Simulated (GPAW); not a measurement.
# HfS (P-6m2) in GPAW: energy-loss spectrum with PBEsol+U

Aim: the energy-loss spectrum of HfS with PBEsol+U.

All numbers are computed with GPAW 26.7.0; they aren't measurements. Logs are shortened: lines on timing, memory, paths and dates and some standing lists are left out, and cuts for length are marked. The log counts tension as positive stress, the text compression.

**1. The structure**

It takes space group P-6m2 (No. 187, hexagonal). The conventional cell has a = 3.385 Å, b = 3.385 Å, c = 3.429 Å, α = 90.00°, β = 90.00°, γ = 120.00°. Hf (site symmetry -6m2) has 6 S at 2.60 Å as nearest neighbours. S (site symmetry -6m2) has 6 Hf at 2.60 Å as nearest neighbours.

The cell comes from a database or a generator and needn't be the stable form of this composition.

**2. Energy-loss spectrum, PBEsol+U**

run.py reads:

```python
import numpy as np
from ase.dft.bandgap import bandgap
from ase.io import read, write
from gpaw import GPAW, PW, setup_paths
from gpaw.response.df import DielectricFunction

setup_paths.insert(0, '.')

atoms = read('POSCAR')

calc = GPAW(mode=PW(500),
            xc='PBEsol',
            kpts={'size': (7, 7, 6), 'gamma': True},
            occupations={'name': 'fermi-dirac', 'width': 0.05},
            setups={'Hf': ':d,5.0'},
            nbands=19,
            convergence={'density': 1e-06},
            maxiter=150,
            txt='gpaw.txt')
atoms.calc = calc
energy = atoms.get_potential_energy()
calc.write('gs.gpw')
write('result.traj', atoms)
print(f'Energy: {energy:.6f} eV')
print('Fermi level:', round(calc.get_fermi_level(), 4), 'eV')
print(f'Gap: {bandgap(calc)[0]:.4f} eV, direct: {bandgap(calc, direct=True)[0]:.4f} eV')

dense = calc.fixed_density(kpts={'size': (13, 13, 11), 'gamma': True},
                           nbands=71, convergence={'bands': 65, 'eigenstates': 1e-7},
                           update_fermi_level=True, txt='dense.txt')
dense.write('dense.gpw', mode='all')

df = DielectricFunction('dense.gpw', frequencies={'type': 'nonlinear', 'domega0': 0.1, 'omega2': 10},
                        eta=0.2, ecut=50, nbands=65, txt='df.txt')
for i, q_c in enumerate([[0.0, 0.0, 0.2727272727], [0.0, 0.0, 0.3636363636]]):
    eels0, eels = df.get_eels_spectrum(xc='RPA', q_c=q_c, filename=f'eels_{i}.csv')
    q = np.linalg.norm(2 * np.pi * np.array(q_c) @ atoms.cell.reciprocal())
    w = df.get_frequencies()
    print(f'|q| = {q:.4f} 1/A: loss peak at {w[eels[w < 45].argmax()]:.3f} eV (below 45 eV)')
```

POSCAR reads:

```
HfS
1.0
    3.3851959966      0.0000000000      0.0000000000
   -1.6925979983      2.9316657298      0.0000000000
    0.0000000000      0.0000000000      3.4292359600
Hf S
1 1
Direct
    0.0000000000      0.0000000000      0.0000000000
    0.6666666667      0.3333333333      0.5000000000
```

Potentials or basis: PAW data sets generated in the run's folder for this functional, pw.

Command:

```sh
gpaw-setup -f PBEsol Hf S
OMP_NUM_THREADS=1 python run.py
```

gpaw.txt:

```text
__  _  _
 | _ |_)|_||  |
 |__||  | ||/\| - 26.7.0

Input parameters:
  mode=PW(ecut=500.0),
  convergence={'density': 1e-06},
  kpts=MonkhorstPack(size=(7, 7, 6), gamma=True),
  maxiter=150,
  nbands=19,
  occupations=Occupations(name='fermi-dirac', width=0.05),
  setups={'Hf': ':d,5.0'},
  xc=XC(name='PBEsol')

Diagonalizing LCAO Hamiltonian
Converting LCAO to pw mode

            S

       Hf

Atoms  # Å, Bohr magnetons
|   | symbol |        x |        y |        z |    initial magnetic moments |
|---|--------|----------|----------|----------|-----------------------------|
| 0 |     Hf | 0.000000 | 0.000000 | 0.000000 | ( 0.0000,  0.0000,  0.0000) |
| 1 |      S | 1.692598 | 0.977222 | 1.714618 | ( 0.0000,  0.0000,  0.0000) |

Unit cell  # Å
| periodic |         x |        y |        z |  lengths |     angles |
|----------|-----------|----------|----------|----------|------------|
|      yes |  3.385196 | 0.000000 | 0.000000 | 3.385196 |  90.000000 |
|      yes | -1.692598 | 2.931666 | 0.000000 | 3.385196 |  90.000000 |
|      yes |  0.000000 | 0.000000 | 3.429236 | 3.429236 | 120.000000 |

Number of symmetries: 12
Symmetry operations  # r_c * U_cc + t_c -> r_c
|    | kind |            matrix            |
|----|------|------------------------------|
|  0 |  σ   |  1, 1, 0,  0,-1, 0,  0, 0, 1 |
|  1 |  C2  |  1, 1, 0,  0,-1, 0,  0, 0,-1 |
|  2 |  E   |  1, 0, 0,  0, 1, 0,  0, 0, 1 |
|  3 |  σ   |  1, 0, 0,  0, 1, 0,  0, 0,-1 |
|  4 |  C3  |  0, 1, 0, -1,-1, 0,  0, 0, 1 |
|  5 |  S3  |  0, 1, 0, -1,-1, 0,  0, 0,-1 |
|  6 |  σ   |  0,-1, 0, -1, 0, 0,  0, 0, 1 |
|  7 |  C2  |  0,-1, 0, -1, 0, 0,  0, 0,-1 |
|  8 |  σ   | -1, 0, 0,  1, 1, 0,  0, 0, 1 |
|  9 |  C2  | -1, 0, 0,  1, 1, 0,  0, 0,-1 |
| 10 |  C3  | -1,-1, 0,  1, 0, 0,  0, 0, 1 |
| 11 |  S3  | -1,-1, 0,  1, 0, 0,  0, 0,-1 |

BZ-sampling:
  Number of BZ points: 294
  Number of IBZ points: 32

  Monkhorst-Pack size: [7, 7, 6]
  Monkhorst-Pack shift: [0.0, 0.0, 0.08333333333333333]

K-points  # in reciprocal-cell coordinates
|     |                                coordinates |     weight |
|-----|--------------------------------------------|------------|
|   0 | (  0.00000000,   0.00000000,   0.00000000) | 0.00340136 |
|   1 | (  0.00000000,   0.00000000,   0.16666667) | 0.00680272 |
|   2 | (  0.00000000,   0.00000000,   0.33333333) | 0.00680272 |
|   3 | (  0.00000000,   0.00000000,   0.50000000) | 0.00340136 |
|   4 | (  0.14285714,   0.00000000,   0.00000000) | 0.02040816 |
|   5 | (  0.14285714,   0.00000000,   0.16666667) | 0.04081633 |
|   6 | (  0.14285714,   0.00000000,   0.33333333) | 0.04081633 |
|   7 | (  0.14285714,   0.00000000,   0.50000000) | 0.02040816 |
|   8 | (  0.28571429,  -0.14285714,   0.00000000) | 0.02040816 |
|   9 | (  0.28571429,  -0.14285714,   0.16666667) | 0.04081633 |
| ... |                                            |            |
|  31 | (  0.42857143,   0.42857143,   0.50000000) | 0.02040816 |

Plane wave coefficients: 876
Cutoff: 500.0 eV

Spin-components: 1 (collinear spins)
Bands:           19
Projectors:      11
Spin-degeneracy: 2
Datatype:        complex128

Parallelization:
  kpt:    1
  domain: 1
  band:   1

Density:
  Valence electrons: 18.0
  Components: 1
  Grid points: [18 18 18]
  Charge: 0.0  # |e|

Potential:
  Grid points: [18 18 18]

species:
  Hf:
    name:    Hafnium
    Z:       72.0
    valence: 12
    core:    60
    charge:  0.0  # [|e|]
    Hubbard: {U: 5.0,  # eV
              l: 2,
              scale: True}
    compensation charges:
      type: gauss
      rc: 0.41  # [Å]
      lmax: 2
    cutoffs:
      filter: 2.36  # [Å]
      core: 4.02  # [Å]
    projectors
    | kind |    occ | energy [eV] | rcut [Å] |
    |------|--------|-------------|----------|
    |   5s |  2.000 |     -66.855 |    1.397 |
    |   6s |  2.000 |      -5.120 |    1.397 |
    |   5p |  6.000 |     -35.615 |    1.307 |
    |   6p |  0.000 |      -1.375 |    1.307 |
    |   5d |  2.000 |      -2.724 |    1.334 |
    |    d |        |      24.487 |    1.334 |

    Using partial waves for Hf as LCAO basis

  S:
    name:    Sulfur
    Z:       16.0
    valence: 6
    core:    10
    charge:  0.0  # [|e|]
    compensation charges:
      type: gauss
      rc: 0.24  # [Å]
      lmax: 2
    cutoffs:
      filter: 1.77  # [Å]
      core: 1.66  # [Å]
    projectors
    | kind |    occ | energy [eV] | rcut [Å] |
    |------|--------|-------------|----------|
    |   3s |  2.000 |     -17.192 |    0.974 |
    |   3p |  4.000 |      -6.978 |    0.979 |
    |    s |        |      10.020 |    0.974 |
    |    p |        |      20.234 |    0.979 |
    |    d |        |       0.000 |    0.900 |

    Using partial waves for S as LCAO basis

Reference energy: -420602.574647  # eV

eigensolver:
  PPCG
  Converge bands: occupied
  niter=2

density mixing:
  MSR1-Mixer
  Pratt-step length: 0.05
  Maximum mixing coefficient: 0.75
  Old densities: 10
  SVD Regularization: 0.005
  Good broyden scale: 1.0
  Trust region scale: 1.0
  Backstep threshold: 4.0
  History deletion threshold: 6.0
  Fourier metric: weight=20.0, sigma=0.015

occupation numbers:
  Fermi-Dirac:
    width: 0.0500  # eV

poisson solver:
  ecut: 4000.0  # eV

xc functional:
  name: PBEsol with 2 nearest neighbor stencil

convergence criteria:
- Maximum integral of absolute [dens]ity change: 1e-06 electrons / valence electron
- Maximum [total energy] change in last 3 cyles: 0.0005 eV / valence electron
- Maximum integral of absolute [eigenst]ate change: 4e-08 eV^2 / valence electron
maximum number of iterations: 150

SCF iterations
|iter     | |      energy | eigst |  dens |
|---------|-|-------------|-------|-------|
|iter:   1| |  -11.791172 | +0.20 |       |
|iter:   2| |  -11.717763 | -2.00 | -1.13 |
|iter:   3| |  -11.404087 | -1.57 | -1.17 |
|iter:   4| |  -11.411890 | -2.79 | -1.73 |
|iter:   5| |  -11.416622 | -3.79 | -2.14 |
|iter:   6| |  -11.417550c| -4.69 | -2.77 |
|iter:   7| |  -11.417697c| -5.91 | -3.38 |
|iter:   8| |  -11.417729c| -6.47 | -3.79 |
|iter:   9| |  -11.417730c| -7.66c| -4.41 |
|iter:  10| |  -11.417730c| -8.41c| -4.98 |
|iter:  11| |  -11.417730c| -8.22c| -5.45 |
|iter:  12| |  -11.417730c| -9.57c| -6.10c|

Converged in 12 steps
Energy contributions relative to reference atoms: (reference = -420602.574647)

Energy contributions:
  Kinetic:          10.666989
  Coulomb:         -10.151309
  Zero:             -0.324390
  External:          0.000000
  Xc:              -11.608485
  Entropy:          -0.001072
  Spinorbit:         0.000000
  ----------------------------
  Free energy:     -11.418266
  Extrapolated:    -11.417730

dipole moment: (-4.554685, -11.593192, -12.477585)  # |e|*Ang

Fermi level: 12.705
Eigenvalues  # (at kpt = [0.000, 0.000, 0.000])
| band index |      eig [eV] | occ [0-2] |
|------------|---------------|-----------|
|          0 |       -51.718 |     2.000 |
|          1 |       -20.577 |     2.000 |
|          2 |       -20.325 |     2.000 |
|          3 |       -20.325 |     2.000 |
|          4 |        -4.438 |     2.000 |
|          5 |         8.019 |     2.000 |
[... 9 lines left out ...]
|         15 |        20.097 |     0.000 |
|         16 |        20.097 |     0.000 |
|        ... |               |           |
|         18 |        24.040 |     0.000 |

No gap
No difference between direct/indirect transitions
# Writing to gs.gpw (mode='')
```

Run time: 4.7 min. Hardware: 1 thread of Arm Neoverse V2, shared host; peak memory 0.42 GiB.

Results:

```yaml
Free_energy: -11.4183 eV
Band_gap_on_the_k_mesh: none (metal or under the smearing width)
```

Caveat: the highest transitions drop out of the frequency grid; response on these states lacks terms of the Hamiltonian; the Lanczos chain is short for so many electrons, so humps in the spectrum may be artefacts; U without spin polarisation on a metal has little footing. Spin-orbit coupling is left out, which matters for the levels of Hf.
